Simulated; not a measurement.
GdTl, 2 atoms in the cell. The structure is cubic, space group Pm-3m (No. 221). The conventional cell has a = 3.762 Å, b = 3.762 Å, c = 3.762 Å, α = 90.00°, β = 90.00°, γ = 90.00°. Tl (site symmetry m-3m) is surrounded by 8 Gd at 3.26 Å. Gd (site symmetry m-3m) has 8 Tl at 3.26 Å as nearest neighbours. The cell comes from a database or a generator and needn't be the stable form of this composition. The cell isn't the ideal one: volume scaled by 0.96.

* Program: an electronic-structure code
* Task: electron localisation function
* Functional: RPBE
* Dispersion: D4
* Potentials or basis: built-in PAW
* Cutoff: 420 eV (not typed: the program's choice for these potentials)
* k mesh: 7 × 7 × 7
* Occupations: fermi-dirac, width 0.1 eV
* Spin: non-collinear spin, ferromagnetic start
* Starting moments: [[0.0, 0.0, 0.0], [0.0, 0.0, 7.0]] μB

Potentials or basis: built-in PAW.

Run with:

```bash
$ dft run input.yaml --threads 2 --pin off --max-ram 5120MiB --backend cpu --events-out ev --progress --plain --runs-dir out
```

Hardware: 2 threads of Arm Neoverse V2, on a shared host.

Problem. Estimate the wall time of this run.

Solution. It took 9.2 s on 2 threads of Arm Neoverse V2 (shared host), peak memory 0.42 GiB. Counts: scf iterations 12, plane waves 1021, k points 20, bands 23.
